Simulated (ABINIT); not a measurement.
Here is an ABINIT 10.8.3 (patched build) calculation.

File run.abi:

```
# Pseudopotentials
pp_dirpath "./"
pseudos "Zr.upf, O.upf"

# Structure
acell 3.5992763378 3.5992763378 3.5992763378 Angstrom
rprim
     0.0000000000     0.7071067812     0.7071067812
     0.7071067812     0.0000000000     0.7071067812
     0.7071067812     0.7071067812     0.0000000000
ntypat 2
znucl 40 8
natom 3
typat 1 2 2
xred
     0.0000000000     0.0000000000     0.0000000000
     0.7500000000     0.7500000000     0.7500000000
     0.2500000000     0.2500000000     0.2500000000

# Plane-wave basis
ecut 46.0

# k points
kptopt 1
ngkpt 9 9 9
nshiftk 1
shiftk 0.0 0.0 0.0

# Exchange and correlation
ixc 11

# Bands and occupations
nband 16
occopt 3
tsmear 0.05 eV

# SCF cycle
nstep 100
tolvrs 1.0e-10

# Output
iomode 3
prtwf 0
prteig 0
prtebands 0
enunit 2
prtden 1
prtvha 1
prtvclmb 1
prtpot 1
prtelf 1
```

Potentials or basis: PseudoDojo NC SR PBE v0.4 stringent.

Launch:

```bash
$ abinit run.abi > log 2>&1
```

(1) What does it give for the pressure?

(2) Estimate the band gap on the k mesh.

## Answers

(1) 3.5 GPa.

(2) 3.41 eV, indirect (least direct gap 3.89 eV).

Caveat: an odd mesh through Γ misses points on the zone boundary, where band edges often lie.

Time and hardware: the PBE single point behind this (3 atoms in its input) took 71 s (wall time) on one thread of Arm Neoverse V2. The host was shared with other jobs.
